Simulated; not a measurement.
## Deforming RbCl

```yaml
crystal:
  lattice:
    - [0.00000, 3.27400, 3.27400]
    - [3.27400, 0.00000, 3.27400]
    - [3.27400, 3.27400, 0.00000]
  atoms:
    - { symbol: Rb, position: [0.00000, 0.00000, 0.00000] }
    - { symbol: Cl, position: [0.50000, 0.50000, 0.50000] }
```

Atom numbers follow the list: Rb1, Cl2.

The cell is COD entry 8103714, as deposited and not checked against the literature; nothing was relaxed. It differs from other determinations.

These are results of an electronic-structure code, DFT, PBE, all-electron LAPW, scalar-relativistic, not measurements.

Sampling and basis: a Γ-centred 7×7×7 k mesh, Fermi–Dirac smearing of 0.02 eV, basis error target 1 meV/atom, no spin polarisation.

The unchanged cell is at 1.15 GPa.

Semilocal functionals give too small gaps.

x, y and z are the Cartesian axes of the cell as listed; fractional coordinates follow a strain, and an engineering shear is twice the off-diagonal strain component.

(1) One change gave: energy change +5 meV/atom; stress change (xx, yy, zz, yz, xz, xy) 0.63, 0.63, -0.95, 0.00, 0.00, 0.00 GPa, compression positive; gap on the k mesh 5.05 → 5.02 eV. Which change was it?
A. z strained by +3 % at fixed volume
B. atom 1 (Rb) moved by (0.0289, 0.0289, 0.0289) Å
C. z strained by +2 % at fixed volume

Answers

(1) A. For z strained by +2 % at fixed volume: energy change +2 meV/atom; stress change (xx, yy, zz, yz, xz, xy) 0.41, 0.41, -0.67, 0.00, 0.00, 0.00 GPa, compression positive; gap on the k mesh 5.05 → 5.03 eV. For atom 1 (Rb) moved by (0.0289, 0.0289, 0.0289) Å: energy change under 1 meV/atom; stress change (xx, yy, zz, yz, xz, xy) 0.02, 0.02, 0.02, 0.00, 0.00, 0.00 GPa, compression positive; change of the force on Rb1 (-0.039, -0.039, -0.039) eV/Å; gap on the k mesh 5.05 → 5.05 eV.

Time and hardware: 4 timed runs behind this (inputs of 2 atoms) took 6.6 to 13 s of wall time each, on one thread of Arm Neoverse V1 or Intel Xeon Platinum 8259CL (Skylake/Cascade Lake). Launch command: `dft run input.yaml --threads 1 --pin off --max-ram 2048MiB --backend cpu --events-out ev --progress --plain --runs-dir out`. The hosts were shared, so the times are rough. The program was a development build.
